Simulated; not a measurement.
# AlH3, one structure, two calculations

Cell: an entry of the Crystallography Open Database (COD) whose atoms were relaxed with PBE, the cell held.

```cif
data_AlH3
_symmetry_space_group_name_H-M 'Pnnm'
_symmetry_Int_Tables_number 58
_cell_length_a 5.3806
_cell_length_b 7.3555
_cell_length_c 5.7751
_cell_angle_alpha 90.000
_cell_angle_beta 90.000
_cell_angle_gamma 90.000
loop_
_atom_site_label
_atom_site_type_symbol
_atom_site_symmetry_multiplicity
_atom_site_Wyckoff_symbol
_atom_site_fract_x
_atom_site_fract_y
_atom_site_fract_z
Al1 Al 2 b 0.0000 0.0000 0.5000
Al3 Al 4 g 0.7889 0.0865 0.0000
H7 H 2 d 0.0000 0.5000 0.5000
H9 H 8 h 0.7966 0.0861 0.2988
H17 H 4 g 0.1009 0.1394 0.0000
H21 H 4 g 0.6787 0.3025 0.0000
```

One atom of each set is listed.

First run. Level of theory: DFT, PBE, plane waves and PAW, scalar-relativistic, 420 eV cutoff, Γ-centred 5×4×5 k-points, Fermi–Dirac smearing 0.02 eV.

```tsv
site	V_zz (10²¹ V/m²)	η
Al1	0.95	0.06
Al3	-0.75	0.70
H7	1.70	0.00
H9	1.17	0.23
H17	-0.61	0.80
H21	1.48	0.02
```

Second run. The same atoms and settings, except that the functional is r2SCAN and the cutoff is 500 eV.

Question: Given the first result, estimate the second.

Answer: 

```
site   V_zz     η  change of V_zz
 Al1   0.98  0.03           +0.03
 Al3  -0.79  0.57           -0.04
  H7   1.73  0.00           +0.03
  H9   1.19  0.22           +0.02
 H17  -0.60  0.87           +0.01
 H21   1.50  0.02           +0.02
```

The largest change of V_zz is on Al3, from -0.75 to -0.79. In per cent, |V_zz| changes by +3 to +5 on Al, -1 to +1 on H (all sites that start above 0.5).

For the second run: With these PAW files V_zz is typically within 2 to 3 % of all-electron values, but misses above 10 % occur on Al.

Timing: of two timed runs behind this (inputs of 24 atoms), the shorter took 34 s of wall time and the longer 40 s, on one thread of Intel Xeon 6975P-C (Granite Rapids). Launch command: `dft run input.yaml --threads 1 --pin off --max-ram 2560MiB --backend cpu --events-out ev --progress --plain --runs-dir out`. The hosts were shared, so the times are rough. The program was a development build.
